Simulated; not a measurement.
## TaRu under changes of volume

One of the cells (16.185 Å³/atom); the others are scaled copies at fixed shape and fractional positions:

```
Ta Ru
1.0
     3.18700    0.00000    0.00000
     0.00000    3.18700    0.00000
     0.00000    0.00000    3.18700
Ta Ru
1 1
Direct
  0.50000 0.50000 0.50000
  0.00000 0.00000 0.00000
```

* Program: an electronic-structure code
* Functional: LDA
* Potentials or basis: built-in PAW
* Cutoff: 420 eV (not typed: the program's choice for these potentials)
* k mesh: 8 × 8 × 8
* Occupations: fermi-dirac, width 0.05 eV
* Spin: no spin polarisation

| volume (Å³/atom) | energy over the lowest point (meV/atom) | pressure (GPa) |
| --- | --- | --- |
| 15.214 | 0.00 | -0.5 |
| 15.538 | 7.03 | -6.2 |
| 15.861 | 24.95 | -11.3 |
| 16.185 | 52.60 | -15.8 |
| 16.509 | ? | ? |
| 16.833 | 132.96 | -23.5 |
| 17.156 | 183.89 | -26.7 |

Problem. What does the run at 16.509 Å³/atom give?

Solution. Energy over the lowest point 88.92 meV/atom; pressure -19.9 GPa.

Worked out: A Birch-Murnaghan fit of order 3 (a polynomial in V^(-2/3)) to the other rows has its minimum at 15.18 Å³/atom, just outside them, with B0 = V·E''(V) = 285 GPa and B' = 4.3. It gives 88.90 meV/atom at 16.509 Å³/atom, against the run's 88.92, and -dE/dV = -20.0 GPa, against -19.9.

Energies are extrapolated to zero smearing.

Caveats: the PAW data sets come from PBE, with cores solved anew for the run's functional, which leaves a small shift of forces and pressure.

Cost: 7 timed runs behind this (LDA single point; inputs of 2 atoms) took 4 to 5.8 s of wall time each (median 4.7 s), on 2 threads of Intel Xeon at 2.5 GHz (Skylake/Cascade Lake). Launch command: `dft run input.yaml --threads 2 --pin off --max-ram 5632MiB --backend cpu --events-out ev --progress --plain --runs-dir out`. The hosts were shared, so the times are rough. The program was a development build.
